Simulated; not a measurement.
**Sb2Au: levels along high-symmetry lines**

```
CELL_PARAMETERS angstrom
0.00000 3.32800 3.32800
3.32800 0.00000 3.32800
3.32800 3.32800 0.00000
ATOMIC_POSITIONS crystal
Sb 0.25000 0.25000 0.25000
Sb 0.75000 0.75000 0.75000
Au 0.00000 0.00000 0.00000
```

Atoms are numbered in the order listed.

The cell comes from COD entry 9009002, which wasn't checked; take it as a given geometry.

Spin–orbit coupling is left out, though it moves levels of the heavy atoms by tenths of an eV or more.

Computed with DFT, PBE, all-electron LAPW, scalar-relativistic.

Numerical set-up: a Γ-centred 9×9×9 k mesh, Fermi–Dirac smearing of 0.08 eV, basis error target 1 meV/atom, no spin polarisation.

Points in fractions of the reciprocal vectors of this cell: Γ (0, 0, 0), X (0.5, 0, 0.5), U (0.625, 0.25, 0.625), K (0.375, 0.375, 0.75), L (0.5, 0.5, 0.5), W (0.5, 0.25, 0.75). The path joins them by straight lines in the order Γ–X–U–K–Γ–L–W–X; legs that retrace an earlier one aren't tabulated. Energies are in eV from the Fermi level.

Question: List the levels at X between -8 and 6 eV.

Answer: -7.66, -5.64 (×2), -5.22, -5.16, -4.61 (×2), -3.63, 0.44, 3.75 (×2), 4.01.

Question: List the levels at L between -8 and 6 eV.

Answer: -6.25 (×2), -5.66, -5.30 (×2), -2.35 (×2), -2.30, -1.45, 0.26 (×2), 4.83.

Question: List the levels at K between -8 and 6 eV.

Answer: -7.23, -6.01, -5.75, -5.49, -5.40, -4.83, -3.83, -2.41, 1.68, 1.71, 2.25, 3.89, 5.30.

Question: What is the band gap?

Answer: none: with an odd electron count and no spin polarisation the bands can't all be full, a metal in this set-up (spin order or a larger cell could open a gap).

Time and hardware: the run behind this (3 atoms in its input) took 69 s of wall time on one thread of Arm Neoverse V2, with a peak memory of 0.48 GiB. Command: `dft run input.yaml --threads 1 --pin off --max-ram 4096MiB --backend cpu --events-out ev --progress --plain --runs-dir out`. The host was shared, and the program was a development build.
